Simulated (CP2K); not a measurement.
# How the settings of CP2K move a run on ZrSe2

Simulated with CP2K 2026.2. This is a test of settings. The cell began as a measured structure and was relaxed with r2SCAN+rVV10 in plane waves (unnamed code). All runs are without spin polarisation.

The symmetry is P-3m1 (No. 164, trigonal); conventional cell a = 3.789 Å, c = 6.181 Å, 25.62 Å³ an atom. Zr is surrounded by 6 Se at 2.69 Å; Se is surrounded by 3 Zr at 2.69 Å.

The base run uses PBE in the DZVP-MOLOPT-SR basis.

```
&GLOBAL
 PROJECT run
 RUN_TYPE ENERGY_FORCE
 PRINT_LEVEL LOW
&END GLOBAL
&FORCE_EVAL
 METHOD QS
 STRESS_TENSOR ANALYTICAL
 &DFT
  BASIS_SET_FILE_NAME BASIS_MOLOPT
  POTENTIAL_FILE_NAME GTH_POTENTIALS
  &QS
   EXTRAPOLATION USE_GUESS
  &END QS
  &MGRID
   CUTOFF 350
   REL_CUTOFF 50
  &END MGRID
  &XC
   &XC_FUNCTIONAL PBE
   &END XC_FUNCTIONAL
  &END XC
  &KPOINTS
   SCHEME MONKHORST-PACK 5 5 3
   SYMMETRY F
   FULL_GRID F
  &END KPOINTS
  &SCF
   ADDED_MOS 9
   EPS_SCF 1e-6
   MAX_SCF 80
   &DIAGONALIZATION
   &END DIAGONALIZATION
   &MIXING
    METHOD BROYDEN_MIXING
    ALPHA 0.3
   &END MIXING
   &SMEAR
    METHOD FERMI_DIRAC
    ELECTRONIC_TEMPERATURE [K] 232
   &END SMEAR
   &PRINT
    &ITERATION_INFO
    &END ITERATION_INFO
   &END PRINT
  &END SCF
  &PRINT
   &BAND_STRUCTURE
    FILE_NAME bands.bs
    ADDED_MOS 6
    &KPOINT_SET
     UNITS B_VECTOR
     SPECIAL_POINT 0.00000000 0.00000000 0.00000000
     NPOINTS 0
    &END KPOINT_SET
    &KPOINT_SET
     UNITS B_VECTOR
     SPECIAL_POINT 0.50000000 0.00000000 0.00000000
     NPOINTS 0
    &END KPOINT_SET
    &KPOINT_SET
     UNITS B_VECTOR
     SPECIAL_POINT 0.33333333 0.33333333 0.00000000
     NPOINTS 0
    &END KPOINT_SET
    &KPOINT_SET
     UNITS B_VECTOR
     SPECIAL_POINT 0.00000000 0.00000000 0.50000000
     NPOINTS 0
    &END KPOINT_SET
    &KPOINT_SET
     UNITS B_VECTOR
     SPECIAL_POINT 0.50000000 0.00000000 0.50000000
     NPOINTS 0
    &END KPOINT_SET
    &KPOINT_SET
     UNITS B_VECTOR
     SPECIAL_POINT 0.33333333 0.33333333 0.50000000
     NPOINTS 0
    &END KPOINT_SET
    &KPOINT_SET
     UNITS B_VECTOR
     SPECIAL_POINT -0.04166700 0.00520800 0.00000000
     NPOINTS 0
    &END KPOINT_SET
    &KPOINT_SET
     UNITS B_VECTOR
     SPECIAL_POINT 0.00000000 0.50000000 0.50000000
     NPOINTS 0
    &END KPOINT_SET
   &END BAND_STRUCTURE
  &END PRINT
 &END DFT
 &SUBSYS
  &CELL
   A 3.78938550 0.00000000 0.00000000
   B -1.89469275 3.28170411 0.00000000
   C -0.00000000 -0.00000000 6.18067824
  &END CELL
  &COORD
   SCALED
   Zr -0.00000000 -0.00000000 0.00000000
   Se 0.33333333 0.66666667 0.25374533
   Se 0.66666667 0.33333333 0.74625467
  &END COORD
  &KIND Zr
   BASIS_SET DZVP-MOLOPT-SR-GTH
   POTENTIAL GTH-PBE
  &END KIND
  &KIND Se
   BASIS_SET DZVP-MOLOPT-SR-GTH
   POTENTIAL GTH-PBE
  &END KIND
 &END SUBSYS
 &PRINT
  &STRESS_TENSOR
  &END STRESS_TENSOR
  &FORCES
  &END FORCES
 &END PRINT
&END FORCE_EVAL
```

Command: `cp2k.psmp -i run.inp`. It took 8.8 s on 2 threads of AMD EPYC 9R45 96-Core Processor (Zen 5), on a shared host, peak memory 0.33 GiB.

It converged with a gap of 0.29 eV and a pressure of 1.76 GPa (positive in compression). Pressures on CP2K's grid carry noise of some tenths of a GPa.

Each further run moved one setting: XC_FUNCTIONAL (functional, with the PBE potentials kept); EPS_SCF (SCF threshold); ALPHA (mixing weight); KPOINTS (Monkhorst-Pack mesh); BASIS_SET (basis set). Changes are from the base run, which isn't itself converged in every setting; energies of another Hamiltonian, functional, basis or charge aren't compared, and those at a high electronic temperature are mostly its entropy term. CP2K's gap is over the listed points.

```tsv
setting	how it ended	gap change (eV)	energy change (meV/atom)	pressure change (GPa)	time (s)
XC_FUNCTIONAL = BP	converged	0.00	–	0.41	12
EPS_SCF = 1e-9	converged	0.00	0.0	0.00	13
ALPHA = 0.6	converged	0.00	0.0	0.00	8.3
KPOINTS = 3x3x3	converged	-0.07	76.1	0.84	8.7
KPOINTS = 7x7x7	converged	0.02	-12.4	-0.18	14
BASIS_SET = DZVP-MOLOPT-GTH (poor on purpose)	refused	–	–	–	0.75
```

EPS_SCF = 1e-9 changes nothing that matters here. ALPHA = 0.6 changes nothing that matters here. With BASIS_SET = DZVP-MOLOPT-GTH nothing was computed: that basis isn't in the file for these elements.

The end of the log, shortened, for BASIS_SET = DZVP-MOLOPT-GTH:

```
 ===== Routine Calling Stack =====
            3 read_qs_kind
            2 create_qs_kind_set
            1 CP2K
--------------------------------------------------------------------------
MPI_ABORT was invoked on rank 0 in communicator MPI_COMM_WORLD
  Proc: [[56365,0],0]
  Errorcode: 1
NOTE: invoking MPI_ABORT causes Open MPI to kill all MPI processes.
You may or may not see output from other processes, depending on
exactly when Open MPI kills them.
--------------------------------------------------------------------------
```

Spin-orbit coupling is left out.
